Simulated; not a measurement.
Below is a relaxed structure of MoIr. It was relaxed at this level from a cell as deposited in COD.

Computed with DFT PBE, scalar-relativistic, plane waves, PAW. Cutoff 420 eV, Γ-centred mesh, Gaussian smearing, no spin polarisation.

```cif
data_structure
_symmetry_space_group_name_H-M 'P 1'
_symmetry_Int_Tables_number 1
_cell_length_a 4.4557
_cell_length_b 2.7733
_cell_length_c 4.8433
_cell_angle_alpha 90.000
_cell_angle_beta 90.000
_cell_angle_gamma 90.000
_cell_volume 59.85
loop_
_atom_site_label
_atom_site_type_symbol
_atom_site_fract_x
_atom_site_fract_y
_atom_site_fract_z
_atom_site_occupancy
Mo1 Mo 0.25000 0.00000 0.17050 1
Mo2 Mo 0.75000 0.00000 0.82950 1
Ir1 Ir 0.25000 0.50000 0.67543 1
Ir2 Ir 0.75000 0.50000 0.32457 1
```

Energies over the elements count from the elements' standard structures at the same level, with no fitted energy shifts.

Task: Find its symmetry and describe it.

Result: Pmma (No. 51), the AuCd (B19) type. Conventional cell: a = 4.456 Å, b = 2.773 Å, c = 4.843 Å. Mo has 8 Ir at 2.73–2.81 Å and 4 Mo at 2.77 Å; around Ir lie 8 Mo at 2.73–2.81 Å and 4 Ir at 2.77–2.80 Å.

Task: How far does it lie from the elements in energy?

Result: −0.33 eV/atom. Whether it is stable depends on the other phases of the system, which aren't compared here.

Task: Is it a metal?

Result: Yes, bands cross the Fermi level on the 10×16×10 mesh.

The last run used a 10×16×10 mesh (in the run's order of axes) for its 4-atom cell and Gaussian smearing of 0.10 eV. These runs have no spin–orbit coupling, which can matter for Ir. A structure relaxed within its symmetry needn't be a true minimum.

Wall time of the runs with 4 atoms in the input, where recorded: PBE single point (2 runs), 11 to 51 s each; PBE cell relaxation (2 runs), 84 s to 11 min each. They ran on one thread of Intel Xeon at 2.5 GHz (Skylake/Cascade Lake). Launch command: `dft run input.yaml --threads 1 --pin off --max-ram 2560MiB --backend cpu --events-out ev --progress --plain --runs-dir out`. This isn't a like-for-like benchmark. The hosts were shared with other jobs. The program was a development build.
